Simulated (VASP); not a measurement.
NaMgF3:

```
Mg Na F
1.0
     3.95084    0.00000    0.00000
     0.00000    3.95084    0.00000
     0.00000    0.00000    3.95084
Mg Na F
1 1 3
Direct
  0.50000 0.50000 0.50000
  0.00000 0.00000 0.00000
  0.00000 0.50000 0.50000
  0.50000 0.00000 0.50000
  0.50000 0.50000 0.00000
```

The cell comes from a database or a generator and needn't be the stable form of this composition.

Base run:

```yaml
Program: VASP 6.6.1
Functional: HSE03
Potentials_or_basis: VASP PAW PBE potentials, release 64 (Mg, Na_pv, F)
Cutoff: 520 eV
k_mesh: 4 × 4 × 4
Occupations: gaussian, width 0.02 eV
Spin: no spin polarisation
```

Its results: band gap on the k mesh 7.79 eV, indirect (least direct gap 8.22 eV); pressure -2.6 GPa.

Task: The run is repeated on the same cell with these changes: functional from HSE03 to PBE0. What comes out?

Result: Band gap on the k mesh 8.84 eV, indirect (least direct gap 9.27 eV); pressure -2.7 GPa.

Caveats: the PAW data sets were made with another functional, which shifts forces and pressure a little.

Wall times with 5 atoms in the input: PBE0 band structure, 5.9 min; HSE03 band structure, 6.3 min. They ran on 4 MPI ranks of Intel Xeon Platinum 8559C (Emerald Rapids). Launch command: `mpirun -np 4 vasp_std > vasp.out`. The times give a sense of scale, and aren't a controlled comparison. The hosts were shared with other jobs.
